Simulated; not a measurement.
ZnSnO3 (R-3), zone-centre modes

Computed with DFT PBE, scalar-relativistic, plane waves, PAW. The runs took a 420 eV cutoff, a Γ-centred 6×6×6 mesh and Gaussian smearing (0.05 eV). No spin polarisation.

Zero of the scan (relaxed at this level; it needn't be the usual structure):

```yaml
crystal:
  lattice:
    - [2.68581, 1.55065, 4.75938]
    - [-2.68581, 1.55065, 4.75938]
    - [0.00000, -3.10131, 4.75938]
  atoms:
    - { symbol: Zn, position: [0.36636, 0.36636, 0.36636] }
    - { symbol: Zn, position: [0.63364, 0.63364, 0.63364] }
    - { symbol: Sn, position: [0.15017, 0.15017, 0.15017] }
    - { symbol: Sn, position: [0.84983, 0.84983, 0.84983] }
    - { symbol: O, position: [0.05055, 0.44547, 0.75978] }
    - { symbol: O, position: [0.75978, 0.05055, 0.44547] }
    - { symbol: O, position: [0.44547, 0.75978, 0.05055] }
    - { symbol: O, position: [0.94945, 0.55453, 0.24022] }
    - { symbol: O, position: [0.55453, 0.24022, 0.94945] }
    - { symbol: O, position: [0.24022, 0.94945, 0.55453] }
```

Harmonic modes by finite displacements of 0.02 Å, without the LO–TO term.

(1) At this geometry, is the structure stable against these modes?

(2) List the wavenumbers in cm⁻¹.

## Answers

(1) Yes: no mode is imaginary beyond 10 cm⁻¹, and only the three translations lie near zero.

(2) 0, 0, 0, 102, 145, 153, 153, 156, 162, 162, 222, 222, 275, 275, 285, 285, 312, 365, 395, 395, 422, 422, 463, 481, 481, 502, 548, 575, 575, 585.

Cost: 1 run of about 11 core-minutes, on Intel Xeon Processor @ 2.70GHz (shared hosts).